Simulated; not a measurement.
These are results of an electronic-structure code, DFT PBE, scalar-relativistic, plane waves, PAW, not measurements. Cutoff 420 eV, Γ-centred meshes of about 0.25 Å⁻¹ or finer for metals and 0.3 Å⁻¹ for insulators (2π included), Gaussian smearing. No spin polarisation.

All energies are static (0 K, no zero-point motion).

Compare these two cells of BaZrO3, each relaxed at this level.

A.

```
CELL_PARAMETERS angstrom
2.07118 -6.39313 0.00000
2.07118 6.39313 0.00000
0.00000 0.00000 6.35213
ATOMIC_POSITIONS crystal
Ba 0.19056 0.80944 0.25000
Ba 0.80944 0.19056 0.75000
Zr 0.52405 0.47595 0.75000
Zr 0.47595 0.52405 0.25000
O 0.00745 0.99255 0.75000
O 0.61708 0.38292 0.48648
O 0.61708 0.38292 0.01352
O 0.38292 0.61708 0.98648
O 0.38292 0.61708 0.51352
O 0.99255 0.00745 0.25000
```

B.

```
CELL_PARAMETERS angstrom
4.22735 0.00000 0.00000
0.00000 4.22735 0.00000
0.00000 0.00000 4.22735
ATOMIC_POSITIONS crystal
Ba 0.50000 0.50000 0.50000
Zr 0.00000 0.00000 0.00000
O 0.50000 0.00000 0.00000
O 0.00000 0.50000 0.00000
O 0.00000 0.00000 0.50000
```

Question: Which form is favoured at zero pressure, and by what margin per atom?

Answer: B is lower, by 201 meV/atom. A has space group Cmcm (No. 63), 16.8 Å³/atom and a gap of 2.73 eV on its mesh; B has the cubic perovskite type, space group Pm-3m (No. 221), 15.1 Å³/atom and a gap of 3.18 eV. Counting O atoms around Ba and Zr (those within 1.25 times the shortest such distance or 1.15 times the sum of covalent radii, 1.27 where that leaves under three; a plus sign parts nearer from farther groups), A has Ba 5+2, Zr 4+2 and B has Ba 12, Zr 6. The denser one is the lower, and pressure would at first widen the difference. In A, Ba has 1 O at 2.53 Å, 4 O at 2.73 Å, 2 O at 2.98 Å, 2 Zr at 3.44 Å and 1 Zr at 3.65 Å; Zr has 4 O at 2.05–2.08 Å, 2 O at 2.35 Å, 2 Zr at 3.24 Å, 2 Ba at 3.44 Å and 1 Ba at 3.65 Å; O on a site of symmetry m2m is surrounded by 2 Zr at 2.08 Å and 1 Ba at 2.53 Å; 1 more site not described. In B, Ba is surrounded by 12 O at 2.99 Å and 8 Zr at 3.66 Å; Zr is surrounded by 6 O at 2.11 Å and 8 Ba at 3.66 Å; O has 2 Zr at 2.11 Å, 4 Ba at 2.99 Å and 8 O at 2.99 Å. Both come from trial cells of a structure search. B has the structure into which a cell as deposited in COD relaxes.

Kohn–Sham gaps at this level usually fall short of measured ones. B has imaginary phonons (to 52i cm⁻¹), so it is a saddle point at this level. A kick in its own cell came back all the same. Other cells relaxed within their symmetry can be saddle points.

Wall times, where recorded: PBE cell relaxation (4 runs, 5 to 10 atoms), 8.6 s to 2.4 min each on one thread; PBE phonon run, 2.2 min on 3 threads. They ran on Intel Xeon at 2.7 GHz. Launch command of the longest: `dft run input.yaml --threads 1 --pin off --max-ram 2560MiB --backend cpu --events-out ev --progress --plain --runs-dir out`. The times give a sense of scale, and aren't a controlled comparison. The hosts were shared, so the times are rough. The program was a development build.
